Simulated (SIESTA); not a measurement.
# GaAs under changes of volume

One of the cells (20.288 Å³/atom); the others are scaled copies at fixed shape and fractional positions:

```
As Ga
1.0
     2.69278    0.00000    0.00000
     0.00000    5.30438    0.00000
     0.00000    0.00000    2.84079
As Ga
1 1
Direct
  0.00000 0.00000 0.00061
  0.00000 0.50000 0.64939
```

Measurements of this composition are mostly on another form, of space group No. 216.

```yaml
Program: SIESTA 5.4.2
Functional: PBE
Potentials_or_basis: PseudoDojo 0.4 standard (PBE files)
Basis: DZP (energy shift 0.002 Ry; radii capped at 9.5 bohr)
Grid_cutoff: 800 Ry
Energy_shift: 0.002 Ry
k_mesh: 10 × 5 × 9
Occupations: fermi-dirac, width 0.05 eV
Spin: no spin polarisation
```

```csv
volume (Å³/atom),energy over the lowest point (meV/atom),pressure (GPa),largest force (eV/Å)
18.697,47.50,7.9,0.002
19.095,?,?,?
19.493,17.00,4.5,0.023
20.288,2.36,1.6,0.040
20.686,0.00,0.4,0.048
21.084,0.49,-0.7,0.054
```

What does the run at 19.095 Å³/atom give?

Energy over the lowest point 30.10 meV/atom; pressure 6.1 GPa; largest force 0.012 eV/Å.

Worked out: A Birch-Murnaghan fit of order 3 (a polynomial in V^(-2/3)) to the other rows has its minimum at 20.81 Å³/atom with B0 = V·E''(V) = 58 GPa and B' = 4.6 at fixed shape and positions, which overstates the stiffness. It gives 30.05 meV/atom at 19.095 Å³/atom, against the run's 30.10, and -dE/dV = 6.1 GPa, against 6.1.

Energies are extrapolated to zero smearing.

Caveats: semicore shells carry a single zeta, which can move pressures by several GPa and volumes by a few percent; the basis of atomic orbitals isn't converged, which shifts pressures, moduli and gaps.

Timing: 6 timed runs behind this (PBE single point; inputs of 2 atoms) took 78 to 94 s of wall time each (median 84 s), on one thread of Arm Neoverse V2. Launch command of the longest: `siesta < GaAs.fdf > GaAs.out 2>&1`. The hosts were shared with other jobs.
